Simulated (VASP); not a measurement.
Write the native input for VASP 6.6.1 that does the following.

| Property | Result |
| --- | --- |
| Task | single point |
| Functional | PBE |
| Potentials or basis | VASP PAW PBE potentials, release 64 (Mo_sv, Se) |
| Cutoff | 520 eV |
| k mesh | 2 × 2 × 2 |
| Occupations | fermi-dirac, width 0.1 eV |
| Spin | no spin polarisation |
| Dipole correction | no |
| Further INCAR settings | ALGO = Fast; EDIFF = 1e-06; NBANDS = 79 |

The structure of Mo3Se4 lies in POSCAR:

```
Mo3Se4
1.0
    4.7847424300      2.7624708300      3.7462571100
   -4.7847424300      2.7624708300      3.7462571100
    0.0000000000     -5.5249461600      3.7462537900
Mo Se
6 8
Direct
    0.2214373847      0.4141524604      0.5572657756
    0.5356468159      0.2146805314      0.4148202251
    0.3977195009      0.5449061071      0.2400755966
    0.7717414690      0.5882571931      0.4617472386
    0.4598441706      0.7864370903      0.5811891259
    0.5723406865      0.4344952309      0.7812537403
    0.3675360802      0.1195645295      0.7287439749
    0.7273564248      0.3916566408      0.1058359548
    0.1503135632      0.7527056548      0.3754029793
    0.6315820815      0.8758660774      0.2579973678
    0.2730668010      0.6177020711      0.8730296886
    0.8590792221      0.2531220484      0.6182437743
    0.2018420359      0.2161213835      0.1880466748
    0.7807057111      0.7859239649      0.7766055373
```

One way to write it, as run:

INCAR

```
SYSTEM = Mo3Se4
  ALGO = Fast
  EDIFF = 1E-6
  ENCUT = 520
  GGA = PE
  ISIF = 2
  ISMEAR = -1
  LASPH = .TRUE.
  LCHARG = .FALSE.
  LREAL = .FALSE.
  LWAVE = .FALSE.
  NBANDS = 79
  NELM = 100
  PREC = Accurate
  SIGMA = 0.1
```

KPOINTS

```
k-points
0
G
  2 2 2
  0 0 0
```

Potentials or basis: VASP PAW PBE potentials, release 64 (Mo_sv, Se).

The run is started by

```console
$ cat potpaw_PBE.64/Mo_sv/POTCAR potpaw_PBE.64/Se/POTCAR > POTCAR
$ mpirun -np 1 vasp_std > vasp.out
```

It gave:

```json
{
 "Pressure": "4.5 GPa",
 "Largest force": "2.843 eV/Å",
 "Band gap on the k mesh": "none (metal or under the smearing width)"
}
```

Caveat: the k mesh is coarse (spacing up to 0.47 Å⁻¹), so the values aren't converged; forces of over 1 eV/Å show positions far from the minimum, so gaps and moduli don't describe the material at rest.

It took 3.1 min on 1 thread of Intel(R) Xeon(R) 6975P-C (Granite Rapids), with other jobs on the host, peak memory 0.41 GiB.
